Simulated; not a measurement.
**GdIn3 under changes of volume**

One of the cells (24.964 Å³/atom); the others are scaled copies at fixed shape and fractional positions:

```
Gd In
1.0
     4.63934    0.00000    0.00000
     0.00000    4.63934    0.00000
     0.00000    0.00000    4.63934
Gd In
1 3
Direct
  0.00000 0.00000 0.00000
  0.50000 0.50000 0.00000
  0.00000 0.50000 0.50000
  0.50000 0.00000 0.50000
```

The cell comes from a database or a generator and needn't be the stable form of this composition.

```yaml
Program: an electronic-structure code
Functional: PBEsol
Potentials_or_basis: built-in PAW
Cutoff: "420 eV (not typed: the program's choice for these potentials)"
k_mesh: 6 × 6 × 6
Occupations: fermi-dirac, width 0.05 eV
Spin: collinear spin, ferromagnetic start
Starting_moments: "[7.0, 0.0, 0.0, 0.0] μB"
```

```csv
volume (Å³/atom),energy over the lowest point (meV/atom),pressure (GPa),moment (μB per cell)
23.466,2.86,1.6,7.00
23.965,0.00,0.2,7.01
24.464,1.24,-1.0,7.01
24.964,6.16,-2.1,7.02
25.463,14.32,-3.1,7.02
25.962,?,?,?
26.462,38.88,-4.7,7.03
```

What does the run at 25.962 Å³/atom give?

Energy over the lowest point 25.34 meV/atom; pressure -3.9 GPa; moment 7.02 μB per cell.

Worked out: A Birch-Murnaghan fit of order 3 (a polynomial in V^(-2/3)) to the other rows has its minimum at 24.05 Å³/atom with B0 = V·E''(V) = 62 GPa and B' = 4.9. It gives 25.32 meV/atom at 25.962 Å³/atom, against the run's 25.34, and -dE/dV = -4.0 GPa, against -3.9. A straight line through the other rows of the moment, of slope 0.00944 μB per Å³/atom, gives 7.03 μB, against the run's 7.02.

Energies are extrapolated to zero smearing.

Caveats: without U or exact exchange the f levels are misplaced, which can shift volumes; the PAW data sets come from PBE, with cores solved anew for the run's functional, which leaves a small shift of forces and pressure.

Time and hardware: 7 timed runs behind this (PBEsol single point; inputs of 4 atoms) took 7.6 to 11 s of wall time each (median 9.2 s), on one thread of Intel Xeon at 2.3 GHz. Launch command: `dft run input.yaml --threads 1 --pin off --max-ram 3584MiB --backend cpu --events-out ev --progress --plain --runs-dir out`. The hosts were shared, so the times are rough. The program was a development build.
